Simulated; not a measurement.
CsAgCl2 (started from an entry of an open crystallographic database), relaxed with r2SCAN. The symmetry is Cmcm (No. 63, orthorhombic); a = 4.417 Å, b = 19.283 Å, c = 5.650 Å in the conventional setting, 30.07 Å³ an atom. Cs has 8 Cl at 3.50–3.69 Å; Ag has 5 Cl at 2.53–2.86 Å; Cl has 4 Ag at 2.63–2.86 Å and 2 Cs at 3.50 Å; Cl has 1 Ag at 2.53 Å and 6 Cs at 3.60–3.69 Å.

```
CELL_PARAMETERS angstrom
2.20835 -9.64157 0.00000
2.20835 9.64157 0.00000
0.00000 0.00000 5.64958
ATOMIC_POSITIONS crystal
Cs 0.41577 0.58423 0.25000
Cs 0.58423 0.41577 0.75000
Ag 0.20062 0.79938 0.25000
Ag 0.79938 0.20062 0.75000
Cl 0.77511 0.22489 0.25000
Cl 0.22489 0.77511 0.75000
Cl 0.06918 0.93082 0.25000
Cl 0.93082 0.06918 0.75000
```

The questions ask for values computed with a plane-wave code on this geometry. The values are computed, non-magnetic, and not measurements.

**Question.** What gap does PBE give, and where are the band edges?

**Answer.** The PBE gap is indirect, 2.32 eV (Z–A₀ (0.90 of the way from Z) to Γ), below the direct gap of 2.70 eV at Γ.

**Question.** What does PBE+SOC give for the gap (6×6×4 mesh)?

**Answer.** The PBE+SOC gap is indirect, 2.29 eV (k = (0.229, 0.240, -1/2) to Γ), below the direct gap of 2.63 eV at Γ. The gap differs by -0.03 eV from PBE's.

**Question.** Estimate the gap with r2SCAN on 6×6×4.

**Answer.** The r2SCAN gap is indirect, 2.85 eV (k = (0.229, 0.240, -1/2) to Γ), below the direct gap of 3.23 eV at Γ. The gap differs by +0.53 eV from PBE's.

**Question.** Estimate the gap with HSE06 on 4×4×4.

**Answer.** HSE06 gives an indirect gap of 3.77 eV, from k = (0.229, 0.240, -1/2) to Γ; the least direct gap is 4.18 eV at Γ. The gap differs by +1.45 eV from PBE's.

Only the levels marked +SOC include spin-orbit coupling.

Where an edge lies off the special points, it is a point of the mesh or the k point where a search put PBE's edge or least direct gap, reused for the other functionals, whose own edges may lie a little apart; PBE's own value is read along its path and can be a few hundredths of an eV high.

Coordinates of k points refer to the reciprocal vectors of the primitive cell of the runs.

The meshes of the hybrids are coarse, so their gaps aren't converged to the digits shown.

Timing: 6 timed runs behind this (inputs of 8 atoms) took 21 s to 2.8 min of wall time each (median 43 s), on 2 threads of AMD EPYC 7R13 (Zen 3), plus one NVIDIA H100 GPU for 2 of the runs. For example: PBE band structure, 21 s on 2 threads; r2SCAN single point, 24 s on 2 threads; PBE relaxation, 54 s on 2 threads; r2SCAN relaxation, 1.9 min on 2 threads; HSE06 single point, 2.8 min on one NVIDIA H100 GPU, with 2 threads. Each time covers all that its run computed. The hosts were shared, so the times are rough. The program was a development build.
